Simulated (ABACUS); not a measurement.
**BAsO4 under changes of volume**

One of the cells (11.255 Å³/atom); the others are scaled copies at fixed shape and fractional positions:

```
As O B
1.0
    -2.22900    2.22900    3.39800
     2.22900   -2.22900    3.39800
     2.22900    2.22900   -3.39800
As O B
1 4 1
Direct
  0.00000 0.00000 0.00000
  0.02000 0.60000 0.90000
  0.88000 0.98000 0.58000
  0.70000 0.12000 0.10000
  0.40000 0.30000 0.42000
  0.75000 0.25000 0.50000
```

| Property | Result |
| --- | --- |
| Program | ABACUS 3.10.1 |
| Functional | PBE |
| Potentials or basis | PseudoDojo NC SR 0.4.1 PBE standard |
| Cutoff | 1143 eV |
| Density cutoff | 4572 eV |
| Basis | plane waves |
| k mesh | 8 × 8 × 8 |
| Occupations | fermi-dirac, width 0.05 eV |
| Spin | no spin polarisation |

```tsv
volume (Å³/atom)	energy over the lowest point (meV/atom)	pressure (GPa)	gap on the mesh (eV)	largest force (eV/Å)
10.580	84.92	23.9	5.83	2.701
10.805	55.08	18.6	5.62	2.379
11.030	?	?	?	?
11.255	16.13	9.4	5.21	1.885
11.480	5.69	5.5	5.02	1.714
11.705	0.49	1.9	4.83	1.594
11.930	0.00	-1.3	4.65	1.523
```

What does the run at 11.030 Å³/atom give?

Energy over the lowest point 32.38 meV/atom; pressure 13.7 GPa; gap on the mesh 5.41 eV; largest force 2.107 eV/Å.

Worked out: A Birch-Murnaghan fit of order 3 (a polynomial in V^(-2/3)) to the other rows has its minimum at 11.84 Å³/atom with B0 = V·E''(V) = 166 GPa and B' = 4.4 at fixed shape and positions, which overstates the stiffness. It gives 32.38 meV/atom at 11.030 Å³/atom, against the run's 32.38, and -dE/dV = 13.8 GPa, against 13.7. A straight line through the other rows of the gap, of slope -9.85 eV per unit of ln V, gives 5.42 eV, against the run's 5.41.

Energies are extrapolated to zero smearing.

Caveats: there are fewer bands than atomic start orbitals, so a level may be missed at k points of high symmetry; forces of over 1 eV/Å show positions far from the minimum, so gaps and moduli don't describe the material at rest.

A mesh can miss the band edges. Spin-orbit coupling on As is left out.

Time and hardware: 7 timed runs behind this (PBE equation of state; inputs of 6 atoms) needed 38 to 43 s of wall time each (median 39 s), on 4 MPI ranks of AMD EPYC 9R45 (Zen 5). Launch command: `OMP_NUM_THREADS=1 mpirun -np 4 abacus > log`. The hosts were shared with other jobs, which can slow a run.
